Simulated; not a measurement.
Ba₂YRuO₆, settings compared

The input file (plane waves):

```yaml
crystal:
  lattice:
    - [0.0, 4.184643, 4.184643]
    - [4.184643, 0.0, 4.184643]
    - [4.184643, 4.184643, 0.0]
  atoms:
    - { symbol: O, position: [0.7343, 0.2657, 0.2657] }
    - { symbol: O, position: [0.2657, 0.7343, 0.2657] }
    - { symbol: O, position: [0.2657, 0.7343, 0.7343] }
    - { symbol: O, position: [0.7343, 0.2657, 0.7343] }
    - { symbol: O, position: [0.2657, 0.2657, 0.7343] }
    - { symbol: O, position: [0.7343, 0.7343, 0.2657] }
    - { symbol: Ba, position: [0.25, 0.25, 0.25] }
    - { symbol: Ba, position: [0.75, 0.75, 0.75] }
    - { symbol: "Y", position: [0.0, 0.0, 0.0] }
    - { symbol: Ru, position: [0.5, 0.5, 0.5] }
  symmetry: { tolerance: 0.0003 }
kpoints:
  mp_grid: { grid: [4, 4, 4], shift: [0, 0, 0] }
magnetization:
  spin_polarized: false
scf:
  occupations: { method: fermi_dirac, width: 0.063 }
hamiltonian:
  pseudopotentials: { kind: paw }
  xc: pbe
basis:
  ecutwfc: 420
output:
  forces: true
  stress: true
  eigenvalues: true
```

The command:

```bash
dft run input.yaml --threads 1 --pin off --max-ram 2560MiB --backend cpu --events-out ev --progress --plain --runs-dir out
```

Origin of the cell: a database entry, scaled a little.

Output of this run (shortened):

```
Pseudopotentials: kind: paw
Pseudopotential: O, paw, valence charge 6, recommended cutoff 420 eV (normal), O.paw
Pseudopotential: Ba, paw, valence charge 10, recommended cutoff 420 eV (normal), Ba.paw
Pseudopotential: Y, paw, valence charge 11, recommended cutoff 420 eV (normal), Y.paw
Pseudopotential: Ru, paw, valence charge 16, recommended cutoff 420 eV (normal), Ru.paw
Functional definition: PBE
  exchange = pbe_x(kappa = kappa, mu = beta*pi^2/3)
  correlation = pbe_c(beta = beta)
Crystal: 10 atoms, lattice volume = 146.557 Å³
Basis set: ecut = 420 eV, 2837 PW (Γ), exchange–correlation on 80×80×80 points (8 copies of the dense FFT grid, shifted against one another)
Bands: 52, of which v1, the nominal top of the filled ones, is band 42 counted from 1 (41 counted from 0)
Symmetry: 48 space group operations
[… 10 lines left out …]
Initial density: superposition of atomic densities (neutral atoms: chi_scale 0, normalization atom), corrected by the library's trained network
Functional: x = pbe(κ = 0.804, μ = 0.219515), c = pbe(β = 0.066725)
SCF iter   1: F=—  HF=-25040.479384 eV  Δρ=1.17e-3  dr2=1.78e-3  defer=9
SCF iter   2: F=—  HF=-25040.481775 eV  Δρ=7.95e-4  dr2=9.97e-4  defer=13
SCF iter   3: F=—  HF=-25040.481963 eV  Δρ=3.09e-4  dr2=1.09e-4  defer=13
SCF iter   4: F=—  HF=-25040.481958 eV  Δρ=1.04e-4  dr2=3.51e-5  defer=13
SCF iter   5: F=—  HF=-25040.481893 eV  Δρ=4.90e-5  dr2=9.42e-6  defer=13
SCF iter   6: F=—  HF=-25040.481890 eV  Δρ=1.64e-5  dr2=7.47e-7  defer=13
SCF iter   7: F=-25040.481890 eV  HF=-25040.481890 eV  Δρ=7.84e-6  dr2=9.93e-8
SCF 1 converged in 7 iterations: F = -25040.481890 eV  dr2 = 9.93e-8
SCF converged after 7 iterations
Free energy (F): -25040.481890 eV
Harris-Foulkes:  -25040.481890 eV  (|F-HF|=8.28e-8)
Internal energy: -25040.374641 eV  (E = F + TS)
E sigma→0 (E₀):  -25040.428265 eV
Entropy (-TS):   -0.107249 eV (-10.725 meV/atom)
Fermi energy:    11.068622 eV
--- Per-component energies (eV) ---
  E_band       = -287.811575
  E_kinetic    = 2205.051198
  E_local      = -5360.670079  (includes V_loc(G=0)·N_el)
  E_nonlocal   = 792.378869
  E_hartree    = 1955.274262
  E_xc         = -1146.539314
  E_vxc        = -1279.461522  (∫ρ·V_xc dr)
  E_paw        = -17682.767117  (= ΣΔE_a)
  E_vpaw       = -555.691178  (= ΣTr[D̂ρ^β])
  E_aug_tail   = 0.014320  (compensation charges beyond the density's cutoff)
  E_ewald      = -5803.116780
  E_smearing   = -0.107249  (= −TS)
  Σ components = -25040.481890   (vs F -25040.481890, Δ=0.00e0)
--- Forces (eV/Å), atoms counted from 1 ---
  atom   1  O     -0.074605    -0.000000    -0.000000
  atom   2  O     -0.000000    -0.074605     0.000000
  atom   3  O      0.074605     0.000000     0.000000
[… 2 lines left out …]
  atom   6  O     -0.000000     0.000000     0.074605
  atom   7  Ba     0.000000     0.000000     0.000000
  atom   8  Ba     0.000000     0.000000     0.000000
  atom   9  Y     -0.000000     0.000000     0.000000
  atom  10  Ru     0.000000    -0.000000    -0.000000
  max |Σ_I F_I| component: 3.87e-17 eV/Å
--- Stress (GPa, compression-positive) ---
        0.884373      -0.000000      -0.000000
        0.000000       0.884373       0.000000
        0.000000      -0.000000       0.884373
  P = ⅓ Tr σ = 0.8844 GPa (8.844 kbar)
```

The same input was run again with these changes:

1. `magnetization` { spin_polarized: false } → { spin_polarized: true } (starts: random); typed moments: O1 -0.5, O2 2, O3 2, O4 1, O5 4, O6 -1, Ba7 0.5, Ba8 4, Y9 -0.5, Ru10 -4
2. `basis.ecutwfc` 420 → "500 eV"; `accuracy` default → medium
3. `scf.initial_density.chi_scale` default → 0.0
4. `scf.occupations.method` fermi_dirac → methfessel_paxton; `scf.occupations.width` 0.063 → 0.005

| run | end | SCF iterations | P (GPa) | max force component (eV/Å) | moment (μB) | ΔE(σ→0) (meV/atom) |
| --- | --- | --- | --- | --- | --- | --- |
| base | converged | 7 | 0.88 | 0.075 | – | 0 |
| 1 | converged | 12 | 1.80 | 0.132 | 2.93 | -36.10 |
| 2 | converged | 6 | 0.88 | 0.074 | – | -3.39 |
| 3 | converged | 10 | 0.88 | 0.075 | – | 0.00 |
| 4 | converged | 7 | 0.79 | 0.065 | – | -0.11 |

Energies are compared only where functional, datasets, charge and starting cell are the same.

Caveats of the base run: no moments, though an odd count or open d shells may carry them; the k mesh is coarse if the cell is a metal.

Run 1: a starting moment was lost; one start, so the magnetic state may not be the lowest; typed moments were cut to what the open shells hold.

The base run took 8.2 s of wall time on 1 CPU thread(s) of a shared host, from the program's own first density.
